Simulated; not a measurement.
**Mg: the effect of functional**

The system is Mg.

```xyz
2
Lattice="3.2093 0.0000 0.0000 -1.6046 2.7793 0.0000 0.0000 0.0000 5.2103" Properties=species:S:1:pos:R:3 pbc="T T T"
Mg    1.6047    0.9264    3.9077
Mg    0.0000    1.8529    1.3026
```

Alike in all runs:

* Program: an electronic-structure code
* Task: band structure
* Potentials or basis: all-electron LAPW, scalar-relativistic
* Cutoff: 104 eV (chosen from the basis error)
* Basis error allowed: 0.001 eV/atom
* k mesh: 10 × 10 × 5
* Occupations: fermi-dirac, width 0.05 eV
* Spin: no spin polarisation

```csv
functional,pressure (GPa)
PBEsol,-1.1
LDA,?
r2SCAN,-1.1
PBE,-0.4
```

Q: What does the run with functional LDA give?

A: Pressure -2.4 GPa.

Run times: 4 timed runs behind this (inputs of 2 atoms) took 3.2 to 4.4 s of wall time each, on one thread of Arm Neoverse V2. The hosts were shared, and the program was a development build.
